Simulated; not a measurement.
# Energy landscape near a CaGaSiH structure

Computed with an electronic-structure code, DFT PBEsol, scalar-relativistic, plane waves, PAW.

Settings: cutoff 420 eV, Γ-centred mesh 12×12×8 on the computed 4-atom cell, Gaussian smearing of 0.05 eV; no spin polarisation.

Reference cell:

```
CELL_PARAMETERS angstrom
4.09110 0.00000 0.00000
-2.04555 3.54300 0.00000
0.00000 0.00000 4.76280
ATOMIC_POSITIONS crystal
Ca 0.33333 0.66667 0.00000
Ga 0.00000 0.00000 0.55680
Si 0.66667 0.33333 0.43370
H 0.00000 0.00000 0.92500
```

Each variant moves atoms of this cell by the vectors given, if any (Å), and then applies a symmetric strain (tensor components, Cartesian axes). The reference cell isn't relaxed at this level. Energies are per atom at zero smearing, counted from the lowest variant. Pressure is positive in compression.

1. strain (xx yy zz yz xz xy, %) 5.71 5.71 -0.29 0.00 0.00 0.00; moves: Ca1 (0.000, 0.000, 0.076); Ga2 (0.000, 0.000, -0.057); Si3 (0.000, 0.000, -0.060); H4 (0.000, 0.000, 0.042)
2. strain (xx yy zz yz xz xy, %) -1.58 -1.58 -7.58 0.00 0.00 0.00; moves: Ca1 (0.000, 0.000, 0.063); Ga2 (0.000, 0.000, -0.031); Si3 (0.000, 0.000, 0.051); H4 (0.000, 0.000, -0.083)
3. strain (xx yy zz yz xz xy, %) -1.24 -1.05 -0.39 -0.47 0.22 0.19; moves: Ca1 (-0.014, 0.017, 0.010); Ga2 (-0.012, 0.020, 0.009); Si3 (-0.003, -0.026, 0.008); H4 (0.029, -0.011, -0.027)

```json
{"result": "A", "ΔE (meV/atom)": "34.8", "P (GPa)": "5.27", "largest force (eV/Å)": "1.36", "gap on mesh (eV)": "0"}
{"result": "B", "ΔE (meV/atom)": "90.5", "P (GPa)": "-8.00", "largest force (eV/Å)": "0.39", "gap on mesh (eV)": "0"}
{"result": "C", "ΔE (meV/atom)": "0.0", "P (GPa)": "-0.20", "largest force (eV/Å)": "0.42", "gap on mesh (eV)": "0.14"}
```

(1) Which variant gave which result?

Answers

(1) A is 2, B is 1, C is 3. The pressure falls as the cell grows: from the smallest volume to the largest the variants are 2, 3, 1.

Timing: 3 timed runs behind this (PBEsol single point; inputs of 4 atoms) needed 26 s to 2 min of wall time each, on one thread (processor not recorded). Launch command: `dft run input.yaml --threads 1 --pin off --max-ram 1331MiB --backend cpu --events-out ev --progress --plain --runs-dir out`. The program was a development build.
